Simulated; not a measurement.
**BPO4: single point with PBE**

BPO4:

```
P O B
1.0
    -2.16600    2.16600    3.32000
     2.16600   -2.16600    3.32000
     2.16600    2.16600   -3.32000
P O B
1 4 1
Direct
  0.00000 0.00000 0.00000
  0.00700 0.60900 0.87800
  0.87100 0.99300 0.60200
  0.73100 0.12900 0.12200
  0.39100 0.26900 0.39800
  0.75000 0.25000 0.50000
```

```yaml
Program: an electronic-structure code
Task: single point
Functional: PBE
Potentials_or_basis: built-in PAW
Cutoff: "420 eV (not typed: the program's choice for these potentials)"
k_mesh: 9 × 9 × 9
Occupations: fermi-dirac, width 0.05 eV
Spin: no spin polarisation
```

| Quantity | Value |
| --- | --- |
| Pressure | 8.2 GPa |
| Largest force | 1.333 eV/Å |
| Band gap on the k mesh | 7.50 eV, indirect (least direct gap 7.72 eV) |

Forces on the atoms (eV/Å):
```
P    0.000  0.000  0.000
O    0.803  0.489  0.945
O   -0.489  0.803 -0.945
O   -0.803 -0.489  0.945
O    0.489 -0.803 -0.945
B    0.000  0.000  0.000
```

Stress tensor (GPa, compression positive):
```
8.49 0.00 0.00
0.00 8.49 0.00
0.00 0.00 7.62
```

Levels at points of the mesh, in eV from the valence-band top:
| k point | band 14 | band 15 | band 16 | band 17 | band 18 | band 19 |
| --- | --- | --- | --- | --- | --- | --- |
| (0.00, 0.00, 0.00) | -1.04 | -0.21 | -0.21 | 7.50 | 8.52 | 10.56 |

Run time: 13 s on 2 threads of Intel(R) Xeon(R) Processor @ 2.70GHz (shared host), peak memory 0.46 GiB.

Caveat: odd divisions of the mesh miss points on the zone boundary, where band edges often lie, so the gap on the mesh can be too wide; the pressure holds a Pulay correction of +0.8 GPa for the finite cutoff; forces of over 1 eV/Å show positions far from the minimum, so gaps and moduli don't describe the material at rest. A k mesh can miss the band edges.
